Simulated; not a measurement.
Crystal: YSi2Ir2.

```
Ir Y Si
1.0
    -2.02500    2.02500    4.95250
     2.02500   -2.02500    4.95250
     2.02500    2.02500   -4.95250
Ir Y Si
2 1 2
Direct
  0.25000 0.75000 0.50000
  0.75000 0.25000 0.50000
  0.00000 0.00000 0.00000
  0.62500 0.62500 0.00000
  0.37500 0.37500 0.00000
```

```yaml
Program: an electronic-structure code
Task: relaxation of cell and atoms
Functional: PBEsol
Potentials_or_basis: built-in PAW
Cutoff: "420 eV (not typed: the program's choice for these potentials)"
k_mesh: 9 × 9 × 9
Occupations: fermi-dirac, width 0.05 eV
Spin: no spin polarisation
```

At the start: volume 16.25 Å³/atom.

Problem. Where does the relaxation end?

Solution. It ends after 6 steps and the volume is 16.15 Å³/atom (-0.6 %); space group I4/mmm (No. 139, to 0.05 Å).

The path:
| step | energy change (eV) | largest force (eV/Å) | volume (Å³) |
| --- | --- | --- | --- |
| 1 | 0.0000 | 0.8292 | 81.23 |
| 2 | -0.0165 | 0.0677 | 80.46 |
| 3 | -0.0310 | 0.0635 | 80.87 |
| 4 | -0.0314 | 0.0056 | 80.73 |
| 5 | -0.0314 | 0.0007 | 80.76 |
| 6 | -0.0313 | 0.0008 | 80.76 |

Final structure:
```
CELL_PARAMETERS angstrom
-2.01867 2.01867 4.95454
2.01867 -2.01867 4.95454
2.01867 2.01867 -4.95454
ATOMIC_POSITIONS crystal
Ir 0.25000 0.75000 0.50000
Ir 0.75000 0.25000 0.50000
Y 0.00000 0.00000 0.00000
Si 0.62127 0.62127 0.00000
Si 0.37873 0.37873 0.00000
```

Caveat: the plane-wave basis is chosen anew once the cell has moved, so the energies of steps on either side of that aren't comparable; the PAW data sets come from PBE, with cores solved anew for the run's functional, which leaves a small shift of forces and pressure.

Cost: a run of the PBEsol cell relaxation behind this (5 atoms in its input) needed 58 s (wall time) on one thread of Intel Xeon at 2.3 GHz, with a peak memory of 0.53 GiB. The command was `dft run input.yaml --threads 1 --pin off --max-ram 3584MiB --backend cpu --events-out ev --progress --plain --runs-dir out`. The host was shared, and the program was a development build.
